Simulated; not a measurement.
Crystal: MnPd.

```
Pd Mn
1.0
     3.11013    0.00000    0.00000
     0.00000    3.11013    0.00000
     0.00000    0.00000    3.11013
Pd Mn
1 1
Direct
  0.50000 0.50000 0.50000
  0.00000 0.00000 0.00000
```

The cell comes from a database or a generator and needn't be the stable form of this composition.

| Property | Result |
| --- | --- |
| Program | unnamed code |
| Task | relaxation of cell and atoms |
| Functional | RPBE |
| Potentials or basis | built-in PAW |
| Cutoff | 420 eV (not typed: the program's choice for these potentials) |
| k mesh | 9 × 9 × 9 |
| Occupations | fermi-dirac, width 0.05 eV |
| Spin | collinear spin, ferromagnetic start |
| Starting moments | [0.0, 4.0] μB |

At the start: volume 15.04 Å³/atom.

Task: How do energy, volume and symmetry change on relaxing?

Result: It ends after 5 steps and the volume is 15.76 Å³/atom (+4.8 %); space group Pm-3m (No. 221, to 0.05 Å); moment 4.49 μB per cell.

Step by step:
```tsv
step	energy change (eV)	largest force (eV/Å)	volume (Å³)
1	0.0000	0.0000	30.08
2	-0.0228	0.0000	31.83
3	-0.0240	0.0000	31.55
4	-0.0240	0.0000	31.53
5	-0.0247	0.0000	31.53
```

Final structure:
```xyz
2
Lattice="3.1592 0.0000 0.0000 0.0000 3.1592 0.0000 0.0000 0.0000 3.1592" Properties=species:S:1:pos:R:3 pbc="T T T"
Pd    1.5796    1.5796    1.5796
Mn    0.0000    0.0000    0.0000
```

Caveat: the plane-wave basis is chosen anew once the cell has moved, so the energies of steps on either side of that aren't comparable; the PAW data sets come from PBE, with cores solved anew for the run's functional, which leaves a small shift of forces and pressure.

Run time: the RPBE cell relaxation behind this (2 atoms in its input) took 6.3 s of wall time on 2 threads of Intel Xeon 6975P-C (Granite Rapids), with a peak memory of 0.38 GiB. Launch command: `dft run input.yaml --threads 2 --pin off --max-ram 5632MiB --backend cpu --events-out ev --progress --plain --runs-dir out`. The host was shared, so the time is rough. The program was a development build.
